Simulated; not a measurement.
# Which way does AlAs + InP ⇌ AlP + InAs run?

Plane-wave DFT with scalar-relativistic PAW potentials, cutoff 420 eV, Γ-centred meshes chosen by cell and gap, Gaussian smearing with energies taken to zero width. Every cell was relaxed (cell and atoms) in a run of its own, within the symmetry of its start. Functional: LDA.

Total energies hold large constants for each element; a whole number of eV per atom of each element is taken off below, which cancels in a balanced reaction.

| compound | lowest structure computed | structures tried | V (Å³/atom) | gap on mesh (eV) | E (eV per formula unit, common shift removed) |
| --- | --- | --- | --- | --- | --- |
| AlAs | F-43m | 3 | 22.30 | 1.32 | -0.4900 |
| InP | F-43m | 3 | 24.74 | 0.57 | -0.5527 |
| AlP | F-43m | 2 | 20.06 | 1.42 | -1.0413 |
| InAs | F-43m | 2 | 27.36 | 0.00 | -0.2459 |

**Question.** Work out the reaction energy at 0 K.

**Answer.** ΔE = E(AlP) + E(InAs) − E(AlAs) − E(InP) = -0.245 eV, or -24 kJ per mole of reaction (-61 meV/atom). The right side is lower: Al takes P and In takes As. All four are computed as solids; where they are solids at ordinary conditions entropy changes little. A lower structure that wasn't tried would shift the value, and mixed crystals may lie lower than either side.

Timing: 4 timed runs behind this (LDA cell relaxation; inputs of 2 atoms) needed 2.4 to 48 s of wall time each, on 1 to 4 threads of various Arm Neoverse and Intel Xeon processors. Launch command of the longest: `dft run input.yaml --threads 1 --pin off --max-ram 2560MiB --backend cpu --events-out ev --progress --plain --runs-dir out`. The hosts were shared, so the times are rough. The program was a development build.
